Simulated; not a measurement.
The system is NbC (Niobocarbide).

```
Nb C
1.0
     0.00000    2.23455    2.23455
     2.23455    0.00000    2.23455
     2.23455    2.23455    0.00000
Nb C
1 1
Direct
  0.00000 0.00000 0.00000
  0.50000 0.50000 0.50000
```

| Item | Value |
| --- | --- |
| Program | unnamed code |
| Task | relaxation of cell and atoms |
| Functional | LDA |
| Potentials or basis | all-electron LAPW, scalar-relativistic |
| Basis error allowed | 0.001 eV/atom |
| k mesh | 10 × 10 × 10 |
| Occupations | fermi-dirac, width 0.05 eV |
| Spin | no spin polarisation |

At the start: volume 11.16 Å³/atom.

Question: Where does the relaxation end?

Answer: Over 5 steps the energy falls by 9.1 meV/atom and the volume is 10.84 Å³/atom (-2.8 %); space group Fm-3m (No. 225, to 0.05 Å).

Step by step:
| step | energy change (eV) | largest force (eV/Å) | volume (Å³) |
| --- | --- | --- | --- |
| 1 | 0.0000 | 0.0000 | 22.32 |
| 2 | -0.0128 | 0.0000 | 21.35 |
| 3 | -0.0182 | 0.0000 | 21.70 |
| 4 | -0.0183 | 0.0000 | 21.68 |
| 5 | -0.0183 | 0.0000 | 21.68 |

Final structure:
```yaml
crystal:
  lattice:
    - [0.00000, 2.21327, 2.21327]
    - [2.21327, 0.00000, 2.21327]
    - [2.21327, 2.21327, 0.00000]
  atoms:
    - { symbol: Nb, position: [0.00000, 0.00000, 0.00000] }
    - { symbol: C, position: [0.50000, 0.50000, 0.50000] }
```

The LDA cell relaxation behind this (2 atoms in its input) took 21 s of wall time on one thread of Arm Neoverse V2, with a peak memory of 0.3 GiB. The command was `dft run input.yaml --threads 1 --pin off --max-ram 3072MiB --backend cpu --events-out ev --progress --plain --runs-dir out`. The host was shared, so the time is rough. The program was a development build.
